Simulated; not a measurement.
NbB2:

```
Nb B
1.0
     3.08600    0.00000    0.00000
    -1.54300    2.67255    0.00000
     0.00000    0.00000    3.30600
Nb B
1 2
Direct
  0.00000 0.00000 0.00000
  0.66667 0.33333 0.50000
  0.33333 0.66667 0.50000
```

| Item | Value |
| --- | --- |
| Program | unnamed code |
| Task | relaxation of cell and atoms |
| Functional | BLYP |
| Dispersion | D3(BJ)+ATM |
| Potentials or basis | all-electron PAW datasets made for the crystal |
| k mesh | 10 × 10 × 8 |
| Occupations | gaussian, width 0.05 eV |
| Spin | collinear spin, ferromagnetic start |
| Starting moments | [0.5, 0.0, 0.0] μB |

At the start: volume 9.09 Å³/atom.

Where does the relaxation end?

Over 6 steps the energy falls by 2.6 meV/atom and the volume is 9.05 Å³/atom (-0.4 %); space group P6/mmm (No. 191, to 0.05 Å); moment 0.00 μB per cell.

The path:
| step | energy change (eV) | largest force (eV/Å) | volume (Å³) |
| --- | --- | --- | --- |
| 1 | 0.0000 | 0.0000 | 27.27 |
| 2 | -0.0066 | 0.0000 | 27.18 |
| 3 | -0.0073 | 0.0000 | 27.17 |
| 4 | -0.0077 | 0.0000 | 27.14 |
| 5 | -0.0077 | 0.0000 | 27.14 |
| 6 | -0.0077 | 0.0000 | 27.14 |

Final structure:
```yaml
crystal:
  lattice:
    - [3.05870, 0.00000, 0.00000]
    - [-1.52935, 2.64891, 0.00000]
    - [0.00000, 0.00000, 3.35015]
  atoms:
    - { symbol: Nb, position: [0.00000, 0.00000, 0.00000] }
    - { symbol: B, position: [0.66667, 0.33333, 0.50000] }
    - { symbol: B, position: [0.33333, 0.66667, 0.50000] }
```

Caveat: the program listed the state as in doubt; the starting moments weren't kept.

The run behind this (3 atoms in its input) took 48 s on 2 threads of Arm Neoverse V1, with a peak memory of 0.56 GiB. Launch command: `dft run input.yaml --threads 2 --pin off --max-ram 5120MiB --backend cpu --events-out ev --progress --plain --runs-dir out`. The host was shared with other jobs. The program was a development build.
